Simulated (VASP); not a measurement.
# CdS: how does this run end? (relaxation of the atoms)

CdS, P1 (no. 1), 4 atoms in the cell. PBEsol; PAW potentials Cd, S (PBE set).

INCAR:
```
SYSTEM = CdS
GGA = PS
ISMEAR = 0
SIGMA = 0.03
LWAVE = .FALSE.
LCHARG = .FALSE.
ISIF = 2
NSW = 30
PREC = Accurate
LASPH = .TRUE.
LREAL = .FALSE.
ALGO = Normal
EDIFF = 1E-6
NELM = 73
GGA_COMPAT = .FALSE.
IBRION = 2
EDIFFG = -0.01
NELMIN = 4
ENCUT = 360
EFERMI = MIDGAP
KPAR = 3
```

KPOINTS:
```
Automatic mesh
0
Gamma
  4 4 2
  0 0 0
```

POSCAR:
```
CdS
1.0
    4.1500000000      0.0000000000      0.0000000000
   -2.0750000000      3.5940054257      0.0000000000
    0.0000000000      0.0000000000      6.7370000000
Cd S
2 2
Direct
    0.6775090000      0.3431010000      0.5039290000
    0.3319730000      0.6626650000      0.0053550000
    0.6642940000      0.3249770000      0.8719120000
    0.3296610000      0.6632570000      0.3747540000
```

Commands:
```
cat potpaw_PBE.64/Cd/POTCAR potpaw_PBE.64/S/POTCAR > POTCAR
mpirun -np 4 vasp_std > vasp.out
```

## Answer

VASP stops with «M_divide: can not subdivide 4 nodes by 3».

Cause: k-point groups that do not divide the ranks. KPAR splits the MPI ranks into groups of one size, so it has to divide their number.

Changes that mend it:
```
- KPAR = 3
+ KPAR = 4
```

The faulty run was also given a lower NELM and NSW, to keep it short.
